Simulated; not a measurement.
Bicrystals of relaxed bulk MgO (Fm-3m, 9.36 Å³/atom, gap on the mesh 4.62 eV): one grain is mirrored in the boundary plane and shifted (fractions of the plane's cell), where said the two species change places in it, close atoms are joined, tilt boundaries are opened by 0.15 Å, then atoms and the cell's height are relaxed. Energies are the mean of the cell's two boundaries over the bulk on a matched mesh; other shifts may lie lower.

Level of theory: DFT PBEsol, scalar-relativistic, plane waves, PAW.

Plane waves to 420 eV, a k mesh through Γ of 12×12×1 on the computed 24-atom cell and Gaussian smearing (0.05 eV); no spin polarisation.

Start (Σ3 (111), mirror on a plane, shift [0, 0]):

```yaml
crystal:
  lattice:
    - [2.97993, 0.00000, 0.00000]
    - [-1.48997, 2.58070, 0.00000]
    - [0.00000, 0.00000, 29.19724]
  atoms:
    - { symbol: Mg, position: [0.00000, 0.00000, 0.00000] }
    - { symbol: O, position: [0.00000, 0.00000, 0.12500] }
    - { symbol: Mg, position: [0.33333, 0.66667, 0.08333] }
    - { symbol: O, position: [0.66667, 0.33333, 0.04167] }
    - { symbol: Mg, position: [0.66667, 0.33333, 0.16667] }
    - { symbol: O, position: [0.33333, 0.66667, 0.20833] }
    - { symbol: Mg, position: [0.00000, 0.00000, 0.25000] }
    - { symbol: O, position: [0.00000, 0.00000, 0.37500] }
    - { symbol: Mg, position: [0.33333, 0.66667, 0.33333] }
    - { symbol: O, position: [0.66667, 0.33333, 0.29167] }
    - { symbol: Mg, position: [0.66667, 0.33333, 0.41667] }
    - { symbol: O, position: [0.33333, 0.66667, 0.45833] }
    - { symbol: O, position: [0.00000, 0.00000, 0.87500] }
    - { symbol: Mg, position: [0.33333, 0.66667, 0.91667] }
    - { symbol: O, position: [0.66667, 0.33333, 0.95833] }
    - { symbol: Mg, position: [0.66667, 0.33333, 0.83333] }
    - { symbol: O, position: [0.33333, 0.66667, 0.79167] }
    - { symbol: Mg, position: [0.00000, 0.00000, 0.75000] }
    - { symbol: O, position: [0.00000, 0.00000, 0.62500] }
    - { symbol: Mg, position: [0.33333, 0.66667, 0.66667] }
    - { symbol: O, position: [0.66667, 0.33333, 0.70833] }
    - { symbol: Mg, position: [0.66667, 0.33333, 0.58333] }
    - { symbol: O, position: [0.33333, 0.66667, 0.54167] }
    - { symbol: Mg, position: [0.00000, 0.00000, 0.50000] }
```

**Question.** What does the relaxation give?

**Answer.** The free energy falls by 8 meV/atom.

* boundary energy (mJ/m²): 1004
* excess width (Å): 0.15
* gap on the mesh (eV): 4.12

Relaxed structure:
```yaml
crystal:
  lattice:
    - [2.97993, 0.00000, 0.00000]
    - [-1.48997, 2.58070, 0.00000]
    - [0.00000, 0.00000, 29.50182]
  atoms:
    - { symbol: Mg, position: [0.00000, 0.00000, 0.00000] }
    - { symbol: O, position: [0.00000, 0.00000, 0.12631] }
    - { symbol: Mg, position: [0.33333, 0.66667, 0.08507] }
    - { symbol: O, position: [0.66667, 0.33333, 0.04396] }
    - { symbol: Mg, position: [0.66667, 0.33333, 0.16753] }
    - { symbol: O, position: [0.33333, 0.66667, 0.20877] }
    - { symbol: Mg, position: [0.00000, 0.00000, 0.25000] }
    - { symbol: O, position: [0.00000, 0.00000, 0.37369] }
    - { symbol: Mg, position: [0.33333, 0.66667, 0.33247] }
    - { symbol: O, position: [0.66667, 0.33333, 0.29123] }
    - { symbol: Mg, position: [0.66667, 0.33333, 0.41493] }
    - { symbol: O, position: [0.33333, 0.66667, 0.45604] }
    - { symbol: O, position: [0.00000, 0.00000, 0.87369] }
    - { symbol: Mg, position: [0.33333, 0.66667, 0.91493] }
    - { symbol: O, position: [0.66667, 0.33333, 0.95604] }
    - { symbol: Mg, position: [0.66667, 0.33333, 0.83247] }
    - { symbol: O, position: [0.33333, 0.66667, 0.79123] }
    - { symbol: Mg, position: [0.00000, 0.00000, 0.75000] }
    - { symbol: O, position: [0.00000, 0.00000, 0.62631] }
    - { symbol: Mg, position: [0.33333, 0.66667, 0.66753] }
    - { symbol: O, position: [0.66667, 0.33333, 0.70877] }
    - { symbol: Mg, position: [0.66667, 0.33333, 0.58507] }
    - { symbol: O, position: [0.33333, 0.66667, 0.54396] }
    - { symbol: Mg, position: [0.00000, 0.00000, 0.50000] }
```

The run took 97 s on 2 threads of AMD EPYC 7R43 64-Core Processor (Zen 3), on a shared host, peak memory 0.88 GiB.